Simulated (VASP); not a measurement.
# ZrPbO3 (Amm2) in VASP: settings compared, part 3 of 3

VASP 6.6.1.

### Step 4. Single point, PBEsol

File INCAR:

```
PREC = Accurate
ENCUT = 520
EDIFF = 1E-6
ISMEAR = 0
SIGMA = 0.5
LREAL = F
LASPH = T
NELM = 60
ALGO = Normal
ISIF = 2
LWAVE = F
LCHARG = F
GGA = PS
```

File KPOINTS:

```
regular mesh
0
Gamma
  6 6 6
```

File POSCAR:

```
ZrPbO3
1.0
    4.1172500000      0.0000000000      0.0000000000
    0.0000000000      2.9310000000      2.9962600000
    0.0000000000     -2.9310000000      2.9962600000
Zr Pb O
1 1 3
Direct
    0.5000000000      0.5079900000      0.5079900000
    0.0000000000      0.9507700000      0.9507700000
    0.5000000000      0.0288800000      0.5617800000
    0.5000000000      0.5617800000      0.0288800000
    0.0000000000      0.5575800000      0.5575800000
```

Potentials or basis: VASP PAW PBE potentials, release 64 (Zr_sv, Pb_d, O).

Command:

```
$ cat potpaw_PBE.64/Zr_sv/POTCAR potpaw_PBE.64/Pb_d/POTCAR potpaw_PBE.64/O/POTCAR > POTCAR
$ mpirun -np 1 vasp_std > vasp.out
```

OUTCAR:

```text
PREC = Accurate
   ENCUT = 520
   EDIFF = 1E-6
   ISMEAR = 0
   LREAL = F
   LASPH = T
   NELM = 60
   ISIF = 2
   GGA = PS

 ion  position               nearest neighbor table
   1  0.500  0.508  0.508-   3 2.02   4 2.02   5 2.08   5 2.08   3 2.20   4 2.20   2 3.36   2 3.36
                             2 3.60   2 3.60   2 3.60   2 3.60   2 3.92   2 3.92
   2  0.000  0.951  0.951-   5 2.36   4 2.64   3 2.64   3 2.64   4 2.64   5 3.00   5 3.00   1 3.36
                             1 3.36   1 3.60   1 3.60   1 3.60   1 3.60   1 3.92   1 3.92
   3  0.500  0.029  0.562-   1 2.02   1 2.20   2 2.64   2 2.64
   4  0.500  0.562  0.029-   1 2.02   1 2.20   2 2.64   2 2.64
   5  0.000  0.558  0.558-   1 2.08   1 2.08   2 2.36   2 3.00   2 3.00

  LATTYP: Found a base centered orthorhombic cell.
 ALAT       =     5.8620000000
 B/A-ratio  =     1.0222654384
 C/A-ratio  =     0.7023626749

  Lattice vectors:

 A1 = (   0.0000000000,   2.9310000000,  -2.9962600000)
 A2 = (   0.0000000000,   2.9310000000,   2.9962600000)
 A3 = (   4.1172500000,   0.0000000000,   0.0000000000)

Analysis of symmetry for initial positions (statically):
[... 184 lines left out ...]
 cond. band min:       7.9704003804   @ k =   0.0000   0.5000   0.0000
 fundamental gap:      2.5837972620
 Fermi energy:         6.6746899568

 k-point     1 :       0.0000    0.0000    0.0000
  band No.  band energies     occupation
      1     -41.8691      2.00000
      2     -20.1114      2.00000
      3     -20.0972      2.00000
      4     -20.0665      2.00000
      5     -11.9177      2.00000
      6     -11.3473      2.00000
[... 685 lines left out ...]
     25      10.7922      0.00000
     26      10.8508      0.00000

 [... further k-points ...]

------------------------ aborting loop because EDIFF is reached ----------------------------------------

  FORCE on cell =-STRESS in cart. coord.  units (eV):
  Direction    XX          YY          ZZ          XY          YZ          ZX
  --------------------------------------------------------------------------------------
  -------------------------------------------------------------------------------------
  Total        0.0556830      0.0605235      0.0643365      0.0000000      0.0000000      0.0000000
  in kB        1.2336743      1.3409165      1.4253952      0.0000000      0.0000000      0.0000000
  external PRESSURE =       1.3333287 kB  Pullay stress =       0.0000000 kB

 VOLUME and BASIS-vectors are now :
 -----------------------------------------------------------------------------
  energy-cutoff  :      520.00
  volume of cell :       72.32
      direct lattice vectors                 reciprocal lattice vectors
     4.117250000  0.000000000  0.000000000     0.242880563  0.000000000  0.000000000
     0.000000000  2.931000000  2.996260000     0.000000000  0.170590242  0.166874704
     0.000000000 -2.931000000  2.996260000     0.000000000 -0.170590242  0.166874704

 POSITION                                       TOTAL-FORCE (eV/Angst)
 -----------------------------------------------------------------------------------
      2.05863      0.00000      3.04414         0.000000      0.000000     -0.001296
      0.00000      0.00000      5.69751         0.000000      0.000000      0.001814
      2.05863     -1.56193      1.76977         0.000000     -0.002330     -0.001577
      2.05863      1.56193      1.76977         0.000000      0.002330     -0.001577
      0.00000      0.00000      3.34131         0.000000      0.000000      0.002636
 -----------------------------------------------------------------------------------
    total drift:                                0.000000     -0.000001     -0.000688

  FREE ENERGIE OF THE ION-ELECTRON SYSTEM (eV)
  ---------------------------------------------------
  free  energy   TOTEN  =       -41.3188877985 eV

  energy  without entropy=      -41.3188811294  energy(sigma->0) =      -41.31888446
```

OSZICAR:

```text
N       E                     dE             d eps       ncg     rms          rms(c)
DAV:   1     0.539333939347E+03    0.53933E+03   -0.22529E+04  2704   0.191E+03
DAV:   2     0.138252960529E+02   -0.52551E+03   -0.51125E+03  3116   0.520E+02
DAV:   3    -0.447795526200E+02   -0.58605E+02   -0.57083E+02  3672   0.177E+02
DAV:   4    -0.486451933468E+02   -0.38656E+01   -0.38594E+01  4632   0.371E+01
DAV:   5    -0.487596937809E+02   -0.11450E+00   -0.11447E+00  3740   0.516E+00    0.294E+01
DAV:   6    -0.414960056989E+02    0.72637E+01   -0.47464E+01  3822   0.474E+01    0.128E+01
DAV:   7    -0.413715408909E+02    0.12446E+00   -0.36141E+00  3514   0.121E+01    0.824E+00
DAV:   8    -0.413284586856E+02    0.43082E-01   -0.46308E-01  4002   0.567E+00    0.108E+00
DAV:   9    -0.413179955465E+02    0.10463E-01   -0.97370E-02  4308   0.248E+00    0.405E-01
DAV:  10    -0.413189621652E+02   -0.96662E-03   -0.10287E-02  3522   0.774E-01    0.312E-01
DAV:  11    -0.413188768241E+02    0.85341E-04   -0.18600E-03  3884   0.414E-01    0.283E-02
DAV:  12    -0.413188884559E+02   -0.11632E-04   -0.16603E-04  3690   0.125E-01    0.199E-02
DAV:  13    -0.413188867050E+02    0.17509E-05   -0.35122E-05  4106   0.535E-02    0.124E-02
DAV:  14    -0.413188879643E+02   -0.12593E-05   -0.65468E-06  3254   0.194E-02    0.385E-03
DAV:  15    -0.413188877985E+02    0.16577E-06   -0.75525E-07  1922   0.137E-02
   1 F= -.41318888E+02 E0= -.41318884E+02  d E =-.666907E-05
```

stdout:

```text
POSCAR found type information on POSCAR ZrPbO
 POSCAR found :  3 types and       5 ions
 scaLAPACK will be used
 -----------------------------------------------------------------------------
|                                                                             |
|                                                                             |
|     You enforced a specific xc type in the INCAR file but a different       |
|     I HOPE YOU KNOW WHAT YOU ARE DOING!                                     |
|                                                                             |
 -----------------------------------------------------------------------------

 LDA part: xc-table for (Slater+PW92), standard interpolation
 POSCAR, INCAR and KPOINTS ok, starting setup
 FFT: planning ... GRIDC
 FFT: planning ... GRID_SOFT
 FFT: planning ... GRID
 WAVECAR not read
 entering main loop
```

Run time: 33 s. Hardware: 1 thread of Intel Xeon 6975P-C (Granite Rapids), shared host; peak memory 0.24 GiB.

Results:

* Free energy: -41.3189 eV
* Pressure: 0.1 GPa
* Band gap on the k mesh: 2.58 eV, indirect (least direct gap 2.82 eV)

Forces in eV/Å, atoms in the order of the input:
```
Zr   0.000  0.000 -0.001
Pb   0.000  0.000  0.002
O    0.000 -0.002 -0.002
O    0.000  0.002 -0.002
O    0.000  0.000  0.003
```

Levels at points of the mesh, in eV from the valence-band top:
| k point | band 18 | band 19 | band 20 | band 21 | band 22 | band 23 | band 24 | band 25 | band 26 |
| --- | --- | --- | --- | --- | --- | --- | --- | --- | --- |
| (0.00, 0.00, 0.00) | -1.34 | -1.33 | -1.31 | -1.22 | -0.71 | 3.41 | 3.93 | 4.12 | 5.37 |
| (0.50, 0.00, 0.00) | -1.85 | -1.76 | -1.35 | -0.75 | 0.00 | 3.09 | 4.27 | 4.88 | 5.00 |
| (0.00, 0.50, 0.00) | -1.75 | -1.72 | -1.23 | -0.83 | -0.24 | 2.58 | 3.74 | 5.15 | 5.27 |
| (0.50, 0.50, 0.00) | -2.54 | -2.18 | -1.26 | -0.94 | -0.52 | 4.44 | 4.70 | 4.87 | 5.49 |
| (0.00, 0.50, 0.50) | -2.69 | -2.27 | -1.19 | -1.04 | -0.32 | 4.44 | 4.65 | 4.79 | 5.37 |
| (0.50, 0.50, 0.50) | -3.81 | -3.43 | -0.58 | -0.45 | -0.24 | 5.83 | 5.90 | 5.97 | 6.45 |

Caveat: the PAW data sets were made with another functional, which shifts forces and pressure a little; spin-orbit coupling is left out, which as a rule narrows the gap of such compounds by several tenths of an eV. A k mesh can miss the band edges.

### Step 5. Single point, PBEsol

File INCAR:

```
PREC = Accurate
ENCUT = 900
EDIFF = 1E-6
ISMEAR = 0
SIGMA = 0.02
LREAL = F
LASPH = T
NELM = 60
ALGO = Normal
ISIF = 2
LWAVE = F
LCHARG = F
GGA = PS
```

KPOINTS is that of step 4.

POSCAR is that of step 4.

Potentials or basis: VASP PAW PBE potentials, release 64 (Zr_sv, Pb_d, O_h).

Command:

```
$ cat potpaw_PBE.64/Zr_sv/POTCAR potpaw_PBE.64/Pb_d/POTCAR potpaw_PBE.64/O_h/POTCAR > POTCAR
$ mpirun -np 1 vasp_std > vasp.out
```

It took 1.9 min on 1 thread of Intel Xeon 6975P-C (Granite Rapids), shared host; peak memory 0.41 GiB.

It converged, with:

- Free energy: -41.3387 eV
- Pressure: -0.2 GPa
- Largest force: 0.015 eV/Å
- Band gap on the k mesh: 2.59 eV, indirect (least direct gap 2.83 eV)

Forces on the atoms (eV/Å):
```
Zr   0.000  0.000 -0.015
Pb   0.000  0.000 -0.002
O    0.000  0.006  0.006
O    0.000 -0.006  0.006
O    0.000  0.000  0.006
```

Levels at points of the mesh, in eV from the valence-band top:
```
           k point  band 20  band 21  band 22  band 23  band 24  band 25
(0.00, 0.00, 0.00)    -1.30    -1.22    -0.70     3.42     3.94     4.13
(0.50, 0.00, 0.00)    -1.34    -0.74     0.00     3.09     4.27     4.88
(0.00, 0.50, 0.00)    -1.22    -0.83    -0.24     2.59     3.75     5.16
(0.50, 0.50, 0.00)    -1.26    -0.93    -0.52     4.44     4.70     4.87
(0.00, 0.50, 0.50)    -1.19    -1.04    -0.33     4.44     4.65     4.80
(0.50, 0.50, 0.50)    -0.58    -0.45    -0.24     5.83     5.90     5.98
```

Caveat: the cutoff is under 1.25 times the usual one of these potentials, so pressure, stress and relaxed cells hold a basis-set (Pulay) error; the PAW data sets were made with another functional, which shifts forces and pressure a little; spin-orbit coupling is left out, which as a rule narrows the gap of such compounds by several tenths of an eV. PBEsol gaps usually lie below the measured ones, often by a third to a half.

### Step 6. Single point, r2SCAN

File INCAR:

```
PREC = Accurate
ENCUT = 520
EDIFF = 1E-6
ISMEAR = 0
SIGMA = 0.02
LREAL = F
LASPH = T
NELM = 60
ALGO = Normal
ISIF = 2
LWAVE = F
LCHARG = F
METAGGA = R2SCAN
LMIXTAU = T
```

KPOINTS is that of step 5.

POSCAR is that of step 5.

Potentials or basis: VASP PAW PBE potentials, release 64 (Zr_sv, Pb_d, O).

Command:

```
$ cat potpaw_PBE.64/Zr_sv/POTCAR potpaw_PBE.64/Pb_d/POTCAR potpaw_PBE.64/O/POTCAR > POTCAR
$ mpirun -np 1 vasp_std > vasp.out
```

Run time: 2.2 min. Hardware: 1 thread of Intel Xeon 6975P-C (Granite Rapids), shared host; peak memory 0.25 GiB.

The run converged. Its results:

```
Free energy            : -110.5907 eV
Pressure               : 2.3 GPa
Largest force          : 0.047 eV/Å
Band gap on the k mesh : 3.10 eV, indirect (least direct gap 3.35 eV)
```

Forces in eV/Å, atoms in the order of the input:
```
Zr   0.000  0.000 -0.042
Pb   0.000  0.000  0.047
O    0.000  0.007 -0.011
O    0.000 -0.007 -0.011
O    0.000  0.000  0.016
```

Stress tensor (GPa, compression positive):
```
2.51 0.00 0.00
0.00 2.46 0.00
0.00 0.00 2.07
```

Levels at points of the mesh, in eV from the valence-band top:
```tsv
k point	band 20	band 21	band 22	band 23	band 24	band 25
(0.00, 0.00, 0.00)	-1.38	-1.27	-0.79	3.95	4.46	4.65
(0.50, 0.00, 0.00)	-1.40	-0.83	0.00	3.64	4.79	5.39
(0.00, 0.50, 0.00)	-1.29	-0.91	-0.24	3.10	4.27	5.67
(0.50, 0.50, 0.00)	-1.25	-1.01	-0.56	4.96	5.23	5.41
(0.00, 0.50, 0.50)	-1.27	-1.03	-0.37	4.94	5.17	5.35
(0.50, 0.50, 0.50)	-0.63	-0.50	-0.29	6.37	6.42	6.50
```

Caveat: the PAW data sets were made with another functional, which shifts forces and pressure a little; spin-orbit coupling is left out, which as a rule narrows the gap of such compounds by several tenths of an eV.

### Step 7. Summary

| level | potentials or basis | k mesh | cutoff (eV) | smearing | gap on the mesh (eV) | pressure (GPa) | largest force (eV/Å) |
| --- | --- | --- | --- | --- | --- | --- | --- |
| PBEsol | VASP PAW PBE potentials, release 64 (Zr_sv, Pb_d, O) | 6 × 6 × 6 | 700 | gaussian 0.02 eV | 2.59 | 0.0 | - |
| PBEsol | VASP PAW PBE potentials, release 64 (Zr_sv, Pb_d, O) | 8 × 8 × 8 | 520 | gaussian 0.02 eV | 2.58 | 0.1 | - |
| PBEsol | VASP PAW PBE potentials, release 64 (Zr_sv, Pb_d, O) | 6 × 6 × 6 | 520 | gaussian 0.5 eV | 2.58 | 0.1 | - |
| PBEsol | VASP PAW PBE potentials, release 64 (Zr_sv, Pb_d, O_h) | 6 × 6 × 6 | 900 | gaussian 0.02 eV | 2.59 | -0.2 | 0.01 |
| r2SCAN | VASP PAW PBE potentials, release 64 (Zr_sv, Pb_d, O) | 6 × 6 × 6 | 520 | gaussian 0.02 eV | 3.10 | 2.3 | 0.05 |

Alike in all rows: task single point; no spin polarisation; cell as given.

Caveats: the PAW data sets were made with another functional, which shifts forces and pressure a little; spin-orbit coupling is left out, which as a rule narrows the gap of such compounds by several tenths of an eV; the cutoff is under 1.25 times the usual one of these potentials, so pressure, stress and relaxed cells hold a basis-set (Pulay) error (some runs).

Total energies depend on the potentials used, so only differences within one code and one set of settings carry meaning.
